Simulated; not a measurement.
## InTe under changes of volume

One of the cells (29.218 Å³/atom); the others are scaled copies at fixed shape and fractional positions:

```
Te In
1.0
     0.00000    3.08000    3.08000
     3.08000    0.00000    3.08000
     3.08000    3.08000    0.00000
Te In
1 1
Cartesian
  3.0800 3.0800 3.0800
  0.0000 0.0000 0.0000
```

| Item | Value |
| --- | --- |
| Program | unnamed code |
| Functional | RPBE |
| Dispersion | D4 |
| Potentials or basis | built-in PAW |
| Cutoff | 420 eV (not typed: the program's choice for these potentials) |
| k mesh | 8 × 8 × 8 |
| Occupations | fermi-dirac, width 0.05 eV |
| Spin | no spin polarisation |

```csv
volume (Å³/atom),energy over the lowest point (meV/atom),pressure (GPa)
27.465,20.72,3.8
28.049,9.50,2.5
28.634,2.79,1.3
29.218,0.00,0.3
29.802,?,?
30.387,4.42,-1.4
30.971,10.94,-2.1
```

Task: What does the run at 29.802 Å³/atom give?

Result: Energy over the lowest point 0.67 meV/atom; pressure -0.6 GPa.

Worked out: A Birch-Murnaghan fit of order 3 (a polynomial in V^(-2/3)) to the other rows has its minimum at 29.39 Å³/atom with B0 = V·E''(V) = 46 GPa and B' = 5.2. It gives 0.67 meV/atom at 29.802 Å³/atom, against the run's 0.67, and -dE/dV = -0.6 GPa, against -0.6.

Energies are extrapolated to zero smearing.

Caveats: pairwise dispersion overbinds metals, which lowers pressure and volume; the PAW data sets come from PBE, with cores solved anew for the run's functional, which leaves a small shift of forces and pressure.

Timing: 7 timed runs behind this (RPBE+D4 single point; inputs of 2 atoms) took 0.99 to 1.5 s of wall time each (median 1.2 s), on 2 threads of Arm Neoverse V2. Launch command: `dft run input.yaml --threads 2 --pin off --max-ram 5120MiB --backend cpu --events-out ev --progress --plain --runs-dir out`. The hosts were shared with other jobs. The program was a development build.
